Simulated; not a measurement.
# NbIr: reference runs

Reference runs on NbIr: the cell as given.

All numbers are computed with an electronic-structure code; they aren't measurements. Logs are shortened: lines on timing, memory, paths and dates and some standing lists are left out, and cuts for length are marked.

## (1) The cell of the first run

The cell holds a slab with vacuum, 6 atoms: a = 2.848 Å, b = 2.848 Å, c = 24.657 Å, α = 90.00°, β = 90.00°, γ = 90.00°.

## (2) Single point, PBE (the (0 0 1) slab of NbIr, cut from the database cell, not relaxed)

Contents of input.yaml:

```yaml
crystal:
  lattice:
    - [2.848, 0.0, 0.0]
    - [0.0, 2.848, 0.0]
    - [0.0, 0.0, 24.6575]
  atoms:
    - { symbol: Nb, position: [0.5, 0.5, 0.3041670891] }
    - { symbol: Ir, position: [0.0, 0.0, 0.3825002535] }
    - { symbol: Nb, position: [0.5, 0.5, 0.4608334178] }
    - { symbol: Ir, position: [0.0, 0.0, 0.5391665822] }
    - { symbol: Nb, position: [0.5, 0.5, 0.6174997465] }
    - { symbol: Ir, position: [0.0, 0.0, 0.6958329109] }
hamiltonian:
  xc: pbe
  pseudopotentials: { kind: paw }
kpoints:
  mp_grid: { grid: [9, 9, 1] }
scf:
  occupations: { method: fermi_dirac, width: 0.05 }
output:
  forces: true
  eigenvalues: true
efield:
  axis: 3
  dipole_correction: true
  ramp_width: 0.04
```

Potentials or basis: built-in PAW.

Started as:

```bash
> dft run input.yaml --threads 4 --pin off --max-ram 11264MiB --backend cpu --events-out ev --progress --plain --runs-dir out
```

Standard output:

```text
Warning: RAYON_NUM_THREADS=4 ignored (pool sized by the plan → 4); use --threads N
Engine: dft, aarch64-unknown-linux-gnu
Pseudopotentials: kind: paw
Pseudopotential: Nb, paw, valence charge 13, recommended cutoff 420 eV (normal), Nb.paw
Pseudopotential: Ir, paw, valence charge 17, recommended cutoff 420 eV (normal), Ir.paw
Functional definition: PBE
  parameter kappa = 0.804
  parameter beta = 0.06672455060314922
  exchange = pbe_x(kappa = kappa, mu = beta*pi^2/3)
  correlation = pbe_c(beta = beta)
Crystal: 6 atoms, lattice volume = 200.000 Å³
Basis set: ecut = 420 eV, 3927 PW (Γ), exchange–correlation on 40×40×360 points (8 copies of the dense FFT grid, shifted against one another)
Bands: 54, of which v1, the nominal top of the filled ones, is band 45 counted from 1 (44 counted from 0)
Symmetry: 8 space group operations
Space group: P4mm (ITA 99), of the structure as read, at distance tolerance 5.8e-5 Å
k-points: 15 of 81
Non-local potential: Nb, projectors of the file, l = 0: 3, l = 1: 2, l = 2: 2, l = 3: 1
Non-local potential: Ir, projectors of the file, l = 0: 3, l = 1: 2, l = 2: 2, l = 3: 1
PAW form: soft (Blöchl's): semilocal exchange-correlation on the pseudo side does not see the compensation charge
PAW one-centre angular grid: Nb, 590 points (default); XC on 64 Gauss nodes
PAW one-centre angular grid: Ir, 590 points (default); XC on 64 Gauss nodes
Initial density: superposition of atomic densities (neutral atoms: chi_scale 0, normalization atom), corrected by the library's trained network
Initial wavefunctions: pseudopotential atomic-orbital guess
Functional: x = pbe(κ = 0.804, μ = 0.2195149727645171), c = pbe(β = 0.06672455060314922)
SCF iter   1: F=—  HF=-49463.018905 eV  |F-HF|=—  |Δ(HF+E_count)|=         —  Δρ=1.10e-2  dr2=3.09e0  ethr=1.77e-3  p=-0.001 e·Å  D=-1.21e-3 V/Å  ΔV_dip=0.03 eV  dr2_dipole=2.23e-1  V_vac-E_F(+/−)=4.61/4.58 eV  ⟨swp⟩=8.1  Hψ=3577  notcnv=0  defer=2
efield: sawtooth ramp at fractional position 0.9800 (placed from the atoms, in the widest stretch of the axis that holds none; the zero of the levels goes with the place), width 0.0400; the density the first Hamiltonian is built on has a dipole p = -0.001 e·Å; the dipole correction subtracts the counter field D = -1.21e-3 V/Å, which shifts the + side's vacuum level by +0.03 eV against the − side's; the planar-averaged density in the ramp window peaks in size at 4.5e-5 e/Å³
preconditioner: auto → LDOS  [metal: Δε(μ)=0.043 eV  Ē_g=4.611 eV  σ=0.050 eV  W_gap=0.21  n_scr=46 (ndim 8)  ℏωp=17.0 eV  f_vac=0.463  D(μ)=6.27/eV (n_scr^D=46)  β→1.0]
SCF iter   2: F=—  HF=-49462.937792 eV  |F-HF|=—  |Δ(HF+E_count)|=   8.11e-2  Δρ=5.24e-3  dr2=9.52e-2  ethr=1.77e-3  p=-0.005 e·Å  D=-4.74e-3 V/Å  ΔV_dip=0.12 eV  dr2_dipole=8.83e-4  V_vac-E_F(+/−)=4.70/4.58 eV  ⟨swp⟩=2.0  Hψ=1049  notcnv=0  defer=11
SCF iter   3: F=—  HF=-49462.934409 eV  |F-HF|=—  |Δ(HF+E_count)|=   3.38e-3  Δρ=3.13e-3  dr2=5.55e-2  ethr=1.06e-4  p=-0.002 e·Å  D=-1.79e-3 V/Å  ΔV_dip=0.04 eV  dr2_dipole=3.85e-3  V_vac-E_F(+/−)=4.62/4.58 eV  ⟨swp⟩=3.1  Hψ=1762  notcnv=0  defer=11
SCF iter   4: F=—  HF=-49462.927824 eV  |F-HF|=—  |Δ(HF+E_count)|=   6.58e-3  Δρ=1.37e-3  dr2=7.67e-3  ethr=6.16e-5  p=-0.004 e·Å  D=-3.81e-3 V/Å  ΔV_dip=0.09 eV  dr2_dipole=8.40e-4  V_vac-E_F(+/−)=4.69/4.60 eV  ⟨swp⟩=2.0  Hψ=1137  notcnv=0  defer=11
SCF iter   5: F=—  HF=-49462.927065 eV  |F-HF|=—  |Δ(HF+E_count)|=   7.59e-4  Δρ=2.96e-4  dr2=5.11e-4  ethr=8.52e-6  p=-0.004 e·Å  D=-3.46e-3 V/Å  ΔV_dip=0.09 eV  dr2_dipole=1.16e-4  V_vac-E_F(+/−)=4.69/4.61 eV  ⟨swp⟩=2.3  Hψ=1114  notcnv=0  defer=11
SCF iter   6: F=—  HF=-49462.927097 eV  |F-HF|=—  |Δ(HF+E_count)|=   3.22e-5  Δρ=1.02e-4  dr2=5.05e-5  ethr=5.68e-7  p=-0.004 e·Å  D=-3.56e-3 V/Å  ΔV_dip=0.09 eV  dr2_dipole=2.94e-6  V_vac-E_F(+/−)=4.70/4.61 eV  ⟨swp⟩=2.1  Hψ=1171  notcnv=0  defer=11
SCF iter   7: F=—  HF=-49462.926798 eV  |F-HF|=—  |Δ(HF+E_count)|=   3.00e-4  Δρ=3.82e-5  dr2=4.53e-6  ethr=5.61e-8  p=-0.004 e·Å  D=-3.42e-3 V/Å  ΔV_dip=0.08 eV  dr2_dipole=2.74e-7  V_vac-E_F(+/−)=4.70/4.62 eV  ⟨swp⟩=2.1  Hψ=1196  notcnv=0  defer=11
SCF iter   8: F=—  HF=-49462.926800 eV  |F-HF|=—  |Δ(HF+E_count)|=   2.49e-6  Δρ=1.17e-5  dr2=8.88e-7  ethr=5.04e-9  p=-0.004 e·Å  D=-3.35e-3 V/Å  ΔV_dip=0.08 eV  dr2_dipole=7.26e-8  V_vac-E_F(+/−)=4.70/4.62 eV  ⟨swp⟩=2.5  Hψ=1348  notcnv=0  defer=11
SCF iter   9: F=-49462.926800 eV  HF=-49462.926800 eV  |F-HF|=3.92e-8  |Δ(HF+E_count)|=   1.82e-7  Δρ=4.24e-6  dr2=5.00e-8  ethr=1.11e-10  p=-0.004 e·Å  D=-3.31e-3 V/Å  ΔV_dip=0.08 eV  dr2_dipole=1.29e-9  V_vac-E_F(+/−)=4.70/4.62 eV  ⟨swp⟩=9.4  Hψ=4108  notcnv=0
SCF 1 converged in 9 iterations: F = -49462.926800 eV  dr2 = 5.00e-8
SCF converged after 9 iterations
Free energy (F): -49462.926800 eV
Harris-Foulkes:  -49462.926800 eV  (|F-HF|=3.92e-8)
Internal energy: -49462.872394 eV  (E = F + TS)
E sigma→0 (E₀):  -49462.899597 eV
Entropy (-TS):   -0.054406 eV (-9.068 meV/atom)
Fermi energy:    7.884007 eV
Dipole field:    D = -0.003360 V/Å  (p = -0.003713 e·Å, saw-weighted, corrected)
Work function:   Φ+ = 4.7040 eV   Φ− = 4.6212 eV
Levels:          The Fermi level and band energies are counted from a zero that moves with the ramp; work functions are not
--- Per-component energies (eV) ---
  E_band       = -1722.313917
  E_kinetic    = 3049.361275
  E_local      = -111421.024906  (includes V_loc(G=0)·N_el)
  E_nonlocal   = 577.995974
  E_hartree    = 54313.302408
  E_xc         = -1328.726113
  E_vxc        = -1536.524101  (∫ρ·V_xc dr)
  E_paw        = -36890.297730  (= ΣΔE_a)
  E_vpaw       = -1018.754873  (= ΣTr[D̂ρ^β])
  E_aug_tail   = 0.000213  (compensation charges beyond the density's cutoff)
  E_efield     = 0.000006  (sawtooth field / dipole correction)
  E_vefield    = 0.038949  (∫n·V_field dr)
  E_ewald      = 42236.516477
  E_smearing   = -0.054406  (= −TS)
  E_closure    = -0.000000  (closes the sum)
  Σ components = -49462.926800   (vs F -49462.926800, Δ=0.00e0)
--- Forces (eV/Å), atoms counted from 1 ---
  atom   1  Nb    -0.00000000     0.00000000     0.20752001
  atom   2  Ir    -0.00000000     0.00000000    -0.56206332
  atom   3  Nb    -0.00000000     0.00000000     0.01267256
  atom   4  Ir     0.00000000     0.00000000     0.13446894
  atom   5  Nb     0.00000000     0.00000000     1.12575980
  atom   6  Ir     0.00000000     0.00000000    -0.91838438
  max |Σ_I F_I| component: 2.64e-5 eV/Å
--- Band table (eV; the first three rows and the last of 15) ---
  k-point 0: bands = ["-84.2562", "-84.0319", "-83.5095", "-47.1659", "-47.0240", "-46.9029", "-41.1922", "-40.9848", "-40.9848", "-40.9513", "-40.7873", "-40.7873", "-40.3800", "-40.2897", "-40.2897", "-23.3579", "-23.1352", "-23.0455", "-22.6680", "-22.6680", "-22.5937", "-22.5937", "-22.4672", "-22.4672", "-0.2562", "0.6040", "1.6977", "2.2096", "2.5244", "2.8230", "2.8942", "3.4096", "3.6804", "5.5693", "5.7673", "5.7673", "6.1330", "6.1888", "6.1888", "6.2401", "6.7159", "7.1139", "7.1139", "7.3716", "7.6137", "7.7516", "7.8031", "8.4306", "8.8715", "9.3157", "9.9948", "9.9948", "9.9959", "10.9140"]
  k-point 1: bands = ["-84.2549", "-84.0306", "-83.5082", "-47.1531", "-47.0108", "-46.8896", "-41.1902", "-41.0148", "-40.9823", "-40.9492", "-40.8174", "-40.7847", "-40.3776", "-40.3196", "-40.2873", "-23.3443", "-23.1196", "-23.0334", "-22.7847", "-22.7132", "-22.6579", "-22.5878", "-22.5833", "-22.4568", "0.0626", "0.8735", "1.9371", "2.4281", "2.7645", "2.9949", "3.1526", "3.5803", "3.8910", "5.3845", "5.5154", "5.8340", "6.0488", "6.1596", "6.2931", "6.3873", "6.8570", "7.0126", "7.0200", "7.3101", "7.4259", "7.5441", "7.9236", "8.1543", "8.6548", "9.3182", "9.5625", "9.6268", "10.3007", "10.4789"]
  k-point 2: bands = ["-84.2516", "-84.0272", "-83.5049", "-47.1205", "-46.9771", "-46.8558", "-41.1852", "-41.0902", "-40.9758", "-40.9442", "-40.8931", "-40.7782", "-40.3947", "-40.3716", "-40.2811", "-23.3101", "-23.0811", "-23.0736", "-23.0130", "-22.9953", "-22.8841", "-22.6325", "-22.5571", "-22.4302", "0.8965", "1.4548", "2.3662", "2.8764", "3.3072", "3.5425", "3.5528", "3.9829", "4.6865", "5.0715", "5.4526", "5.7804", "5.9573", "6.0586", "6.2933", "6.5201", "6.7625", "6.8405", "7.0968", "7.2049", "7.2423", "7.4043", "7.6004", "7.8322", "8.5936", "8.6335", "9.5550", "9.9780", "10.4495", "10.5749"]
  k-point 14: bands = ["-84.2345", "-84.0101", "-83.4879", "-46.9540", "-46.8049", "-46.6823", "-41.2074", "-41.2072", "-41.1500", "-41.0108", "-41.0107", "-40.9085", "-40.5104", "-40.5102", "-40.3361", "-23.4655", "-23.4629", "-23.4073", "-23.4048", "-23.2855", "-23.2826", "-23.1484", "-22.9114", "-22.8323", "2.2624", "2.2922", "2.8026", "2.8728", "2.9437", "3.1881", "3.5125", "3.5445", "3.8053", "4.3465", "4.6626", "4.6995", "6.2446", "6.3717", "7.1976", "7.8159", "7.8880", "8.4647", "9.0735", "9.0852", "9.4346", "9.5841", "9.8758", "10.2507", "10.6442", "11.0463", "11.2591", "11.7982", "11.8218", "13.0845"]
```

Wall time 4.8 s (4 threads of Arm Neoverse V1, shared host); peak memory 0.57 GiB.

What came out:

```yaml
Free_energy: -49462.9268 eV
Largest_force: 1.126 eV/Å
Band_gap_on_the_k_mesh: none (metal or under the smearing width)
Work_function_of_the_upper_face: 4.70 eV
Work_function_of_the_lower_face: 4.62 eV
Dipole_across_the_slab: -0.004 e·Å
```

Forces in eV/Å, atoms in the order of the input:
```
Nb   0.000  0.000  0.208
Ir   0.000  0.000 -0.562
Nb   0.000  0.000  0.013
Ir   0.000  0.000  0.134
Nb   0.000  0.000  1.126
Ir   0.000  0.000 -0.918
```

Levels at points of the mesh, in eV from the Fermi level:
| k point | band 43 | band 44 | band 45 | band 46 | band 47 | band 48 | band 49 | band 50 |
| --- | --- | --- | --- | --- | --- | --- | --- | --- |
| (0.00, 0.00, 0.00) | -0.77 | -0.51 | -0.27 | -0.13 | -0.08 | 0.55 | 0.99 | 1.43 |

Spin-orbit coupling is left out, which matters for the levels of Ir.
